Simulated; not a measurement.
This script for a single point of InBi (distorted cell) with the program through its Python package holds a mistake.

Contents of `POSCAR`:
```text
InBi
1.0
   4.99881000    0.03106000   -0.01267000
   0.03106000    4.94115000    0.00528000
  -0.01236000    0.00515000    4.87190000
In Bi
2 2
Direct
   0.00412000    0.97982000    0.01175000
   0.49692000    0.49809000    0.99698000
   0.00769000    0.48945000    0.39852000
   0.49071000    0.00625000    0.59367000
```

`scf_inbi.py`
```python
'''Single point of InBi, distorted.'''

import dft
from ase.io import read
import numpy as np

config = {
    'xc': 'r2SCAN',
    'cutoff_ev': 550,
    'kgrid': (4, 4, 4),
    'occupations': 'Fermi-Dirac',
    'sigma': 0.15,
    'level': 'mp2',
}

atoms = read('POSCAR', format='vasp')
inbi = dft.Crystal.from_ase(atoms)

# settings of the run
setup = (
    inbi.calculation()
    .functional(config['xc'])
    .basis(config['cutoff_ev'])  # cutoff of the orbital basis
    .kpoints(*config['kgrid'])
    .occupations(config['occupations'], width=config['sigma'])  # the run then minimises F = E - TS
    .correlation(config['level'])  # correlation on top of the mean field
    .forces()
)
outcome = setup.run()
report = outcome.report

print(f'free energy      {report["free_energy_ev"]:.5f} eV')
print(f'per atom         {report["free_energy_ev"] / len(outcome.lattice.sites):.5f} eV')
print(f'SCF iterations   {report["n_iterations"]}  (converged: {report["converged"]})')

atom = int(np.linalg.norm(report['forces_ev_ang'], axis=1).argmax())
print('force on atom', atom, 'by term (eV/A)')
for term, rows in report['force_terms_ev_ang'].items():
    if np.abs(rows[atom]).max() > 1e-6:
        print(f'  {term:26s}', np.round(rows[atom], 4))
print('net force on the cell:', np.round(np.sum(report['forces_ev_ang'], axis=0), 6) + 0.0)

terms = report['components']
print({name: round(terms[name], 3) for name in ('e_kinetic', 'e_hartree', 'e_xc', 'e_local', 'e_nonlocal')})
```

```console
$ python scf_inbi.py
Traceback (most recent call last):
  File "scf_inbi.py", line 29, in <module>
    outcome = setup.run()
  ...
dft.RefusalError: invalid value for `correlation`: it needs basis.gaussian or hamiltonian.integrals
$ echo $?
1
```
(Library frames cut from the traceback.)

Why does it end like this?

The fault: a wavefunction method is asked of a plane-wave crystal. The change:

```diff
--- before
+++ after
@@ -12,3 +12,2 @@
     'sigma': 0.15,
-    'level': 'mp2',
 }
@@ -25,3 +24,2 @@
     .occupations(config['occupations'], width=config['sigma'])  # the run then minimises F = E - TS
-    .correlation(config['level'])  # correlation on top of the mean field
     .forces()
```

With that change:

```console
$ python scf_inbi.py
free energy      -36045.80163 eV
per atom         -9011.45041 eV
SCF iterations   7  (converged: True)
force on atom 3 by term (eV/A)
  ewald                      [ 27.9853 -10.6359 -80.6613]
  local_pseudopotential      [-27.2856  10.1983  75.9638]
  nonlocal_pseudopotential   [-0.5191  0.335   5.2221]
  augmentation               [-0.0362  0.0219  0.077 ]
  nlcc                       [ 0.0006 -0.001  -0.0735]
  augmentation_tail          [-0. -0.  0.]
  scf_correction             [-0.0005  0.0002 -0.0015]
net force on the cell: [-2.0e-06 -4.0e-06 -2.9e-05]
{'e_kinetic': 1085.196, 'e_hartree': 1828.135, 'e_xc': -684.049, 'e_local': -5181.572, 'e_nonlocal': 1854.797}
```

Notes:
- Total energies depend on the potentials; only differences at equal settings carry meaning.
- The energy terms are those on the plane-wave grid, with the one-centre PAW part apart; the terms shown are only some of the summands, so they needn't add up to F.
- For a metal this k-point mesh is coarse: on a finer one energies can move by several to tens of meV an atom and pressures by half a GPa or more, differences at one mesh by less.
- The smearing is wide enough that free energy and stress hold a thermal part of the electrons.
- Of the deposited cell: the entry's cell lengths or inner coordinates differ somewhat from later room-temperature determinations.
- Spin-orbit coupling, which matters for elements this heavy, is left out.
- The cell is a database structure, distorted on purpose.
- Wall time of the script: 39 s on 1 thread of Arm Neoverse V1, with other jobs on the host, peak memory 0.77 GiB.

(Lines on the test bed's own set-up are left out of the output.)
